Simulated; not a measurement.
The system is HfBe2.

```
CELL_PARAMETERS angstrom
3.77950 0.00000 0.00000
-1.88975 3.27314 0.00000
0.00000 0.00000 3.16996
ATOMIC_POSITIONS crystal
Hf 0.00000 0.00000 0.00000
Be 0.66667 0.33333 0.50000
Be 0.33333 0.66667 0.50000
```

The cell comes from a database or a generator and needn't be the stable form of this composition.

```yaml
Program: an electronic-structure code
Task: single point
Functional: PBEsol
Potentials_or_basis: all-electron LAPW, scalar-relativistic
Cutoff: 208 eV (chosen from the basis error)
Basis_error_allowed: 0.001 eV/atom
k_mesh: 8 × 8 × 8
Occupations: fermi-dirac, width 0.05 eV
Spin: no spin polarisation
```

On this cell: pressure -2.4 GPa; largest force under 0.003 eV/Å; band gap on the k mesh none (metal or under the smearing width).

The same run follows on a disturbed copy (atoms moved at random, drawn with an rms of 0.05 Å):

```
Hf Be
1.0
     3.77950    0.00000    0.00000
    -1.88975    3.27314    0.00000
     0.00000    0.00000    3.16996
Hf Be
1 2
Direct
  0.99885 0.98827 0.99568
  0.65217 0.33146 0.49347
  0.32917 0.67454 0.49961
```

Q: What does the disturbed cell give?

A: The energy (extrapolated to zero smearing) moves by +9.9 meV/atom; pressure -2.1 GPa; largest force 0.634 eV/Å; band gap on the k mesh none (metal or under the smearing width).

Forces on the atoms (eV/Å):
```
Hf  -0.501  0.388  0.021
Be   0.352  0.007  0.054
Be   0.149 -0.395 -0.075
```

Stress tensor (GPa, compression positive):
```
-1.61  0.15 -0.02
 0.15 -1.90  0.02
-0.02  0.02 -2.88
```

Time and hardware: of two timed runs behind this (PBEsol single point; inputs of 3 atoms), the shorter took 6.6 s of wall time and the longer 56 s, on 2 threads of AMD EPYC 7R43 (Zen 3). Launch command: `dft run input.yaml --threads 2 --pin off --max-ram 8192MiB --backend cpu --events-out ev --progress --plain --runs-dir out`. The hosts were shared, so the times are rough. The program was a development build.
